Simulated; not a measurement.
## In2Au: computed properties

Theory: DFT r2SCAN, scalar-relativistic, plane waves, PAW.

Settings: cutoff 500 eV, Γ-centred mesh 12×12×12 on the computed 3-atom cell, Gaussian smearing of 0.10 eV; no spin polarisation.

The structure is relaxed at this level of theory with its symmetry kept. Whether it is the stable form of this composition wasn't checked.

Space group Fm-3m (No. 225). a = 6.570 Å, b = 6.570 Å, c = 6.570 Å, α = 90.00°, β = 90.00°, γ = 90.00°
```json
{"atom": "In", "site": "8c", "symmetry": "-43m", "x": "0.2500", "y": "0.7500", "z": "0.7500"}
{"atom": "Au", "site": "4a", "symmetry": "m-3m", "x": "0.0000", "y": "0.0000", "z": "0.0000"}
```

```
Space group                                                       : Fm-3m (No. 225)
Volume per atom                                                   : 23.63 Å³
Formation energy from the elements' standard states (uncorrected) : -0.310 eV/atom
Generalised Kohn–Sham band gap                                    : none (metal)
Density of states at the Fermi level                              : 1.00 states/eV per cell
Löwdin character within 0.5 eV of the Fermi level                 : In 5p 61 %, In 5s 22 %, Au 5d 7 %, unprojected 6 %
Bulk modulus                                                      : 66 GPa
Its pressure derivative                                           : 7.3
Bader charges (e)                                                 : In (2 in the cell) 0.56, Au (1 in the cell) -1.13
```

Spin-orbit coupling is left out, which matters for the bands of heavy elements.

Run times: 11 of the runs behind this needed 8 to 99 s of wall time each (median 21 s), on one thread of Arm Neoverse V1 (where recorded). For example: r2SCAN single point (8 runs), 19 to 78 s each; r2SCAN cell relaxation, 99 s. The times give a sense of scale, and aren't a controlled comparison. Some hosts were shared, and the program was a development build.
